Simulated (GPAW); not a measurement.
CaC2, 3 atoms in the cell. The structure is tetragonal, space group I4/mmm (No. 139). The conventional cell has a = 3.869 Å, b = 3.869 Å, c = 6.404 Å, α = 90.00°, β = 90.00°, γ = 90.00°. Ca (site symmetry 4/mmm) has 10 C at 2.58 to 2.81 Å as nearest neighbours. C (site symmetry 4mm) has 1 C at 1.25 Å as nearest neighbours. The cell comes from a database or a generator and needn't be the stable form of this composition.

* Program: GPAW 26.7.0
* Task: equation of state
* Functional: LDA
* Potentials or basis: the program's PAW data sets (release 1.2.1) made for this functional
* Cutoff: 800 eV
* Basis: pw
* k mesh: 6 × 6 × 6
* Occupations: fermi-dirac, width 0.05 eV
* Spin: no spin polarisation
* Maxiter: 150
* Eos scales: [0.94, 0.96, 0.98, 1.0, 1.02, 1.04, 1.06]

Potentials or basis: the program's PAW data sets (release 1.2.1) made for this functional, pw.

Run with:

```console
$ OMP_NUM_THREADS=1 python run.py
```

Hardware: 1 thread of Arm Neoverse V2 (shared host).

How long does it take, and how much memory?

Wall time 2.8 min on 1 thread of Arm Neoverse V2, with other jobs on the host, peak memory 0.26 GiB. Counts: scf iterations 63, plane waves 2351, bands 19, k points 30.
